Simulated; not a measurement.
## Settings compared: TaF₃

The command:

```bash
dft run input.yaml --threads 1 --pin off --max-ram 2560MiB --backend cpu --events-out ev --progress --plain --runs-dir out
```

The input file (plane waves):

```yaml
crystal:
  lattice:
    - [3.9332545, 0.0, 0.0]
    - [0.0, 3.9332545, 0.0]
    - [0.0, 0.0, 3.9332545]
  atoms:
    - { symbol: Ta, position: [0.0, 0.0, 0.0] }
    - { symbol: F, position: [0.5, 0.0, 0.0] }
    - { symbol: F, position: [0.0, 0.5, 0.0] }
    - { symbol: F, position: [0.0, 0.0, 0.5] }
  symmetry: { tolerance: 0.0003 }
kpoints:
  mp_grid: { grid: [5, 5, 5], shift: [0, 0, 0] }
magnetization:
  spin_polarized: false
scf:
  occupations: { method: fermi_dirac, width: 0.0573 }
hamiltonian:
  pseudopotentials: { kind: paw }
  xc: r2scan
basis:
  ecutwfc: 500
output:
  forces: true
  stress: true
  eigenvalues: true
relax:
  max_steps: 40
  cell: {}
```

Origin of the cell: a database entry, scaled a little.

Output of this run (shortened):

```
SCF iter   1: F=—  HF=-12374.737678 eV  Δρ=7.02e-3  dr2=2.12e-2  dr2_τ=1.71e-1
SCF iter   2: F=—  HF=-12374.844511 eV  Δρ=2.50e-3  dr2=1.12e-3  dr2_τ=3.65e-4
SCF iter   3: F=—  HF=-12374.845231 eV  Δρ=1.20e-3  dr2=4.80e-4  dr2_τ=3.27e-5
SCF iter   4: F=—  HF=-12374.845081 eV  Δρ=1.42e-4  dr2=6.93e-6  dr2_τ=1.88e-6
SCF iter   5: F=—  HF=-12374.845089 eV  Δρ=3.04e-5  dr2=7.34e-7  dr2_τ=1.57e-8
SCF iter   6: F=-12374.845089 eV  HF=-12374.845089 eV  Δρ=9.22e-6  dr2=6.06e-8  dr2_τ=1.49e-9
relax step   1: F+E_penalty+E_count = -12374.845089 eV  Δ(F+E_penalty+E_count) = +0.000e0 eV  max|allowed force component| = 0.0 eV/Å  Δτ_max = 0.0000 Å  P = +17.540 GPa  Ω = 60.849 Å³  (6 SC […]
relax step   2: F+E_penalty+E_count = -12375.202784 eV  Δ(F+E_penalty+E_count) = -3.577e-1 eV  max|allowed force component| = 0.0 eV/Å  Δτ_max = 0.0000 Å  P = +2.338 GPa  Ω = 67.098 Å³  energ […]
relax step   3: F+E_penalty+E_count = -12375.211255 eV  Δ(F+E_penalty+E_count) = -8.471e-3 eV  max|allowed force component| = 0.0 eV/Å  Δτ_max = 0.0000 Å  P = +0.429 GPa  Ω = 68.174 Å³  energ […]
relax step   4: F+E_penalty+E_count = -12375.211426 eV  Δ(F+E_penalty+E_count) = -1.709e-4 eV  max|allowed force component| = 0.0 eV/Å  Δτ_max = 0.0000 Å  P = +0.000 GPa  Ω = 68.428 Å³  energ […]
relax step   5: F+E_penalty+E_count = -12375.215076 eV  Δ(F+E_penalty+E_count) = -3.650e-3 eV  max|allowed force component| = 0.0 eV/Å  Δτ_max = 0.0000 Å  P = -0.068 GPa  Ω = 68.428 Å³  stress off target by 6.85e-2 GPa […]
relax step   6: F+E_penalty+E_count = -12375.215113 eV  Δ(F+E_penalty+E_count) = -3.718e-5 eV  max|allowed force component| = 0.0 eV/Å  Δτ_max = 0.0000 Å  P = -0.001 GPa  Ω = 68.387 Å³  energ […]
relax step   7: F+E_penalty+E_count = -12375.215060 eV  Δ(F+E_penalty+E_count) = +5.261e-5 eV  max|allowed force component| = 0.0 eV/Å  Δτ_max = 0.0000 Å  P = -0.000 GPa  Ω = 68.387 Å³  stress off target by 1.57e-4 GPa […]
SCF 7 converged in 5 iterations: F = -12375.215060 eV  dr2 = 3.15e-12
basis re-selected at this cell: Δ(F+E_penalty+E_count) = +5.261e-5 eV, ΔP = +0.001 GPa vs the last step (what re-selecting the basis moved, of the pressure what is left beyond the Pulay corre […]
SCF converged after 5 iterations
Free energy (F): -12375.215060 eV
Harris-Foulkes:  -12375.215060 eV  (|F-HF|=7.28e-12)
Internal energy: -12375.181966 eV  (E = F + TS)
E sigma→0 (E₀):  -12375.198513 eV
Entropy (-TS):   -0.033094 eV (-8.274 meV/atom)
Fermi energy:    8.045056 eV
--- Per-component energies (eV) ---
  E_band       = -450.028959
  E_kinetic    = 993.842317
  E_local      = -3495.419600  (includes V_loc(G=0)·N_el)
  E_nonlocal   = 233.111574
  E_hartree    = 1338.804876
  E_xc         = -439.824258
  E_vxc        = -566.731879  (∫ρ·V_xc dr)
  E_paw        = -9032.568589  (= ΣΔE_a)
  E_vpaw       = -328.825676  (= ΣTr[D̂ρ^β])
  E_aug_tail   = 0.003176  (compensation charges beyond the density's cutoff)
  E_vtau       = 36.381439  (kinetic-family band-sum trace: ∫τ·v_τ [+ j·A + Jᵃ·Aᵃ] dr)
  E_ewald      = -1972.281007
  E_core_change = -0.850455  (= ΣΔE_core)
  E_smearing   = -0.033094  (= −TS)
  Σ components = -12375.215060   (vs F -12375.215060, Δ=0.00e0)
--- Forces (eV/Å), atoms counted from 1 ---
  atom   1  Ta     0.000000    -0.000000    -0.000000
  atom   2  F      0.000000     0.000000     0.000000
  atom   3  F      0.000000    -0.000000     0.000000
  atom   4  F     -0.000000     0.000000     0.000000
  max |Σ_I F_I| component: 0.0 eV/Å
--- Stress (GPa, compression-positive) ---
       -0.000157       0.000000       0.000000
        0.000000      -0.000157       0.000000
        0.000000       0.000000      -0.000157
  P = ⅓ Tr σ = -0.0002 GPa (-0.002 kbar)
--- Relaxed structure (5 steps of the walk, 5 accepted, 2 SCFs on fresh bases) ---
  F+E_penalty+E_count = -12375.215060 eV   max|allowed force component| = 0.0 eV/Å   (the final SCF, on the basis selected at the relaxed cell)
  cell:  # Å, volume = 68.3875 Å³
    - [4.089393, 0.0, 0.0]
    - [0.0, 4.089393, 0.0]
    - [0.0, 0.0, 4.089393]
  atoms:
    - { symbol: Ta, position: [0.0, 0.0, 0.0] }
    - { symbol: F, position: [0.500000, 0.0, 0.0] }
    - { symbol: F, position: [0.0, 0.500000, 0.0] }
    - { symbol: F, position: [0.0, 0.0, 0.500000] }
```

The same input was run again with these changes:

1. `accuracy` default → high
2. `hamiltonian.xc` r2scan → pbe
3. `basis.ecutwfc` 500 → "450 eV"
4. `scf.max_iter` default → 1

```json
{"run": "base", "end": "converged", "SCF iterations": "39", "volume (Å³/atom)": "17.10", "max force component (eV/Å)": "0.000", "moment (μB)": "–", "ΔE(σ→0) (meV/atom)": "0"}
{"run": "1", "end": "converged", "SCF iterations": "39", "volume (Å³/atom)": "17.10", "max force component (eV/Å)": "0.000", "moment (μB)": "–", "ΔE(σ→0) (meV/atom)": "-0.01"}
{"run": "2", "end": "converged", "SCF iterations": "40", "volume (Å³/atom)": "17.53", "max force component (eV/Å)": "0.000", "moment (μB)": "–", "ΔE(σ→0) (meV/atom)": "–"}
{"run": "3", "end": "converged", "SCF iterations": "39", "volume (Å³/atom)": "17.09", "max force component (eV/Å)": "0.000", "moment (μB)": "–", "ΔE(σ→0) (meV/atom)": "1.09"}
{"run": "4", "end": "SCF not converged", "SCF iterations": "1", "volume (Å³/atom)": "–", "max force component (eV/Å)": "–", "moment (μB)": "–", "ΔE(σ→0) (meV/atom)": "–"}
```

Energies are compared only where functional, datasets, charge and starting cell are the same.

Caveats of the base run: no moments, though an odd count or open d shells may carry them; no spin-orbit coupling, though heavy elements are present; the k mesh is coarse if the cell is a metal; the relaxation held the start's symmetry, so the end may be a saddle point.

Run 3: the cutoff lies below the datasets' advice.

The base run ran for 9.7 s on 1 thread of Intel(R) Xeon(R) 6975P-C (Granite Rapids) (shared host), peak memory 0.47 GiB, from the program's own first density.
